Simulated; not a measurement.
**InPd: the effect of functional**

The system is InPd.

```
CELL_PARAMETERS angstrom
3.27188 0.00000 0.00000
0.00000 3.27188 0.00000
0.00000 0.00000 3.27188
ATOMIC_POSITIONS crystal
In 0.00000 0.00000 0.00000
Pd 0.50000 0.50000 0.50000
```

The cell comes from a database or a generator and needn't be the stable form of this composition.

Alike in all runs:

```yaml
Program: an electronic-structure code
Task: band structure
Potentials_or_basis: all-electron LAPW, scalar-relativistic
Cutoff: 250 eV (chosen from the basis error)
Basis_error_allowed: 0.001 eV/atom
k_mesh: 8 × 8 × 8
Occupations: fermi-dirac, width 0.05 eV
Spin: no spin polarisation
```

**Question.** One run gave: pressure -0.5 GPa. Which functional did it use?
A. r2SCAN
B. PBE
C. PBEsol
D. LDA

**Answer.** A.

```csv
functional,pressure (GPa)
PBEsol,-3.0
LDA,-7.0
r2SCAN,-0.5
PBE,3.6
```

Time and hardware: 4 timed runs behind this (inputs of 2 atoms) needed 18 to 23 s of wall time each, on one thread of Arm Neoverse V1. The hosts were shared, so the times are rough. The program was a development build.
